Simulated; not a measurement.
The system is CaCl2.

```
Ca Cl
1.0
     6.40524    0.00000    0.00000
     0.00000    6.40524    0.00000
     0.00000    0.00000    4.18433
Ca Cl
2 4
Cartesian
  0.0000 0.0000 0.0000
  3.2026 3.2026 2.0922
  1.2605 5.1447 2.0922
  1.9421 1.9421 0.0000
  5.1447 1.2605 2.0922
  4.4631 4.4631 0.0000
```

The cell comes from a database or a generator and needn't be the stable form of this composition.

Base run:

```yaml
Program: an electronic-structure code
Functional: PBE0
Potentials_or_basis: built-in PAW
Cutoff: "420 eV (not typed: the program's choice for these potentials)"
k_mesh: 4 × 4 × 4
Occupations: fermi-dirac, width 0.05 eV
Spin: no spin polarisation
```

Its results: band gap on the k mesh 7.61 eV, direct; pressure 0.2 GPa; largest force 0.024 eV/Å.

Problem. The run is repeated on the same cell with these changes: functional from PBE0 to HSE06. What comes out?

Solution. Band gap on the k mesh 6.87 eV, direct; pressure 0.3 GPa; largest force 0.022 eV/Å.

Caveats: the PAW data sets come from PBE, with cores solved anew for the run's functional, which leaves a small shift of forces and pressure; the thresholds are loose for stress.

Wall times with 6 atoms in the input: HSE06 band structure, 68 s; PBE0 band structure, 70 s. They ran on one NVIDIA H100 GPU, with 2 threads of AMD EPYC 7R13 (Zen 3). This isn't a like-for-like benchmark. The hosts were shared with other jobs. The program was a development build.
